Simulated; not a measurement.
Cd2TeSe:

```
Te Cd Se
1.0
     4.49127    0.00000    0.00000
    -2.24564    3.88955    0.00000
     0.00000    0.00000    7.34133
Te Cd Se
1 2 1
Direct
  0.00000 0.00000 0.62789
  0.00000 0.00000 0.01511
  0.66667 0.33333 0.48370
  0.66667 0.33333 0.12131
```

The cell comes from a database or a generator and needn't be the stable form of this composition.

A run of the program on this cell left the log below. Logs are shortened: lines on timing, memory, paths and dates and some standing lists are left out, and cuts for length are marked.

```text
Warning: RAYON_NUM_THREADS=2 ignored (pool sized by the plan → 2); use --threads N
Engine: dft, x86_64-unknown-linux-gnu
Pseudopotentials: kind: paw
Pseudopotential: Te, paw, valence charge 16, recommended cutoff 420 eV (normal), Te.paw
Pseudopotential: Cd, paw, valence charge 20, recommended cutoff 420 eV (normal), Cd.paw
Pseudopotential: Se, paw, valence charge 16, recommended cutoff 420 eV (normal), Se.paw
Functional definition: PBE
  parameter kappa = 0.804
  parameter beta = 0.06672455060314922
  exchange = pbe_x(kappa = kappa, mu = beta*pi^2/3)
  correlation = pbe_c(beta = beta)
Crystal: 4 atoms, lattice volume = 128.246 Å³
Basis set: ecut = 420 eV, 2539 PW (Γ), exchange–correlation on 64×64×100 points (8 copies of the dense FFT grid, shifted against one another)
Bands: 44, of which v1, the nominal top of the filled ones, is band 36 counted from 1 (35 counted from 0)
Symmetry: 6 space group operations
Space group: P3m1 (ITA 156), of the structure as read, at distance tolerance 5.0e-5 Å
k-points: 28 of 196 (time reversal used)
Non-local potential: Te, projectors of the file, l = 0: 2, l = 1: 2, l = 2: 2, l = 3: 2
Non-local potential: Cd, projectors of the file, l = 0: 3, l = 1: 2, l = 2: 2, l = 3: 1
Non-local potential: Se, projectors of the file, l = 0: 2, l = 1: 2, l = 2: 3, l = 3: 1
PAW form: soft (Blöchl's): semilocal exchange-correlation on the pseudo side does not see the compensation charge
PAW one-centre angular grid: Te, 590 points (default); XC on 64 Gauss nodes
PAW one-centre angular grid: Cd, 590 points (default); XC on 64 Gauss nodes
PAW one-centre angular grid: Se, 590 points (default); XC on 64 Gauss nodes
[... 16 lines left out ...]
Harris-Foulkes:  -28960.041852 eV  (|F-HF|=1.91e-8)
Internal energy: -28960.041169 eV  (E = F + TS)
E sigma→0 (E₀):  -28960.041511 eV
Entropy (-TS):   -0.000683 eV (-0.171 meV/atom)
Fermi energy:    7.377620 eV
--- Per-component energies (eV) ---
  E_band       = -1707.194778
  E_kinetic    = 1308.301366
  E_local      = -12013.900542  (includes V_loc(G=0)·N_el)
  E_nonlocal   = -838.802890
  E_hartree    = 5862.300091
  E_xc         = -581.520665
  E_vxc        = -644.947946  (∫ρ·V_xc dr)
  E_paw        = -14740.895483  (= ΣΔE_a)
  E_vpaw       = -1242.443904  (= ΣTr[D̂ρ^β])
  E_aug_tail   = -0.000767  (compensation charges beyond the density's cutoff)
  E_ewald      = -7955.522278
  E_smearing   = -0.000683  (= −TS)
  E_closure    = 0.000000  (closes the sum)
  Σ components = -28960.041853   (vs F -28960.041853, Δ=0.00e0)
--- Forces (eV/Å), atoms counted from 1 ---
  atom   1  Te    -0.00000000    -0.00000000     0.00334201
  atom   2  Cd     0.00000000    -0.00000000    -0.00541661
  atom   3  Cd     0.00000000     0.00000000     0.00020695
  atom   4  Se     0.00000000     0.00000000     0.00184867
  max |Σ_I F_I| component: 1.90e-5 eV/Å
--- Stress (GPa, compression-positive) ---
        1.104774       0.000000      -0.000000
        0.000000       1.104774      -0.000000
       -0.000000      -0.000000       1.173326
  P = ⅓ Tr σ = 1.1276 GPa (11.276 kbar)
--- Band table (eV; the first three rows and the last of 28) ---
  k-point 0: bands = ["-94.8712", "-94.7455", "-55.9490", "-55.9326", "-55.9326", "-55.8151", "-55.8151", "-55.7995", "-39.8377", "-39.8377", "-39.8265", "-39.8265", "-39.8258", "-28.6753", "-28.6671", "-28.6671", "-28.6502", "-28.6502", "-5.3811", "-3.6354", "-1.0224", "-1.0224", "-0.9887", "-0.8796", "-0.8796", "-0.7709", "-0.7709", "-0.6486", "-0.6486", "-0.4163", "2.8052", "6.1084", "6.1084", "6.9145", "7.2357", "7.2357", "7.4522", "9.1861", "12.2121", "12.2121", "12.4905", "13.3473", "13.3473"]
  k-point 1: bands = ["-94.8712", "-94.7455", "-55.9489", "-55.9326", "-55.9326", "-55.8151", "-55.8151", "-55.7995", "-39.8377", "-39.8377", "-39.8265", "-39.8265", "-39.8258", "-28.6753", "-28.6670", "-28.6670", "-28.6502", "-28.6502", "-5.3722", "-3.6405", "-1.0210", "-1.0210", "-0.9528", "-0.8853", "-0.8853", "-0.7661", "-0.7661", "-0.6495", "-0.6495", "-0.5654", "3.2707", "5.7431", "6.1619", "6.1619", "7.1621", "7.1621", "8.3460", "9.4199", "12.0779", "12.3093", "12.3093", "13.0867", "13.0867"]
  k-point 2: bands = ["-94.8712", "-94.7455", "-55.9490", "-55.9326", "-55.9326", "-55.8151", "-55.8151", "-55.7995", "-39.8377", "-39.8377", "-39.8265", "-39.8265", "-39.8258", "-28.6752", "-28.6670", "-28.6670", "-28.6502", "-28.6502", "-5.3632", "-3.6458", "-1.0196", "-1.0196", "-0.8909", "-0.8909", "-0.8608", "-0.7614", "-0.7614", "-0.7581", "-0.6505", "-0.6505", "4.3374", "4.4191", "6.2239", "6.2239", "7.0801", "7.0801", "8.7331", "9.7005", "12.0272", "12.5636", "12.5636", "12.6901", "12.6901"]
  k-point 27: bands = ["-94.8712", "-94.7455", "-55.9489", "-55.9327", "-55.9327", "-55.8152", "-55.8152", "-55.7995", "-39.8377", "-39.8377", "-39.8265", "-39.8265", "-39.8258", "-28.6748", "-28.6673", "-28.6671", "-28.6499", "-28.6497", "-5.1580", "-3.3351", "-0.9257", "-0.9151", "-0.8639", "-0.8138", "-0.7746", "-0.7624", "-0.6874", "-0.6634", "-0.4133", "-0.1932", "2.9372", "3.1211", "4.6238", "5.0522", "5.7551", "6.0976", "10.1420", "10.3939", "12.0078", "12.2764", "12.8872", "13.2744", "14.2505"]
```

Problem. Write the input and the command behind it.

Solution. Single point with PBE, no spin polarisation. The files as run (others can give the same):

input.yaml
```yaml
crystal:
  lattice:
    - [4.4912704693, 0.0, 0.0]
    - [-2.2456352347, 3.8895543217, 0.0]
    - [0.0, 0.0, 7.34132967]
  atoms:
    - { symbol: Te, position: [0.0, 0.0, 0.62788681] }
    - { symbol: Cd, position: [0.0, 0.0, 0.01510741] }
    - { symbol: Cd, position: [0.6666666667, 0.3333333333, 0.48369859] }
    - { symbol: Se, position: [0.6666666667, 0.3333333333, 0.12130819] }
hamiltonian:
  xc: pbe
  pseudopotentials: { kind: paw }
kpoints:
  mp_grid: { grid: [7, 7, 4] }
scf:
  occupations: { method: fermi_dirac, width: 0.05 }
output:
  forces: true
  stress: true
  eigenvalues: true
```

Potentials or basis: built-in PAW.
Command:
```sh
$ dft run input.yaml --threads 2 --pin off --max-ram 5120MiB --backend cpu --events-out ev --progress --plain --runs-dir out
```

Caveat: odd divisions of the mesh miss points on the zone boundary, where band edges often lie, so the gap on the mesh can be too wide; spin-orbit coupling is left out, which moves the levels of the heavy elements.

Run time: the PBE single point behind this (4 atoms in its input) took 7 s of wall time on 2 threads of Intel Xeon at 2.7 GHz, with a peak memory of 0.47 GiB. The host was shared, so the time is rough. The program was a development build.
